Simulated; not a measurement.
YTl:

```xyz
2
Lattice="3.7510 0.0000 0.0000 0.0000 3.7510 0.0000 0.0000 0.0000 3.7510" Properties=species:S:1:pos:R:3 pbc="T T T"
Tl    0.0000    0.0000    0.0000
Y     1.8755    1.8755    1.8755
```

Base run:

```yaml
Program: an electronic-structure code
Functional: PBEsol
Potentials_or_basis: built-in PAW
Cutoff: 420 eV
Density_cutoff: 1680 eV
k_mesh: 7 × 7 × 7
Occupations: fermi-dirac, width 0.05 eV
Spin: no spin polarisation
```

Its results: band gap on the k mesh none (metal or under the smearing width); pressure -0.8 GPa.

Q: The run is repeated on the same cell with these changes: spin from no spin polarisation to spin-orbit coupling, no magnetisation; potential files from those of the base run to others of the same set. What comes out?

A: Band gap on the k mesh none (metal or under the smearing width); pressure -1.5 GPa.

Caveats: the PAW data sets come from PBE, with cores solved anew for the run's functional, which leaves a small shift of forces and pressure.

Not every run made on this cell is shown here.

Wall times with 2 atoms in the input: PBEsol band structure, 2 s; PBEsol band structure with spin-orbit coupling, 10 s. They ran on 2 threads of Arm Neoverse V1. Each time covers all that its run computed. The hosts were shared, so the times are rough. The program was a development build.
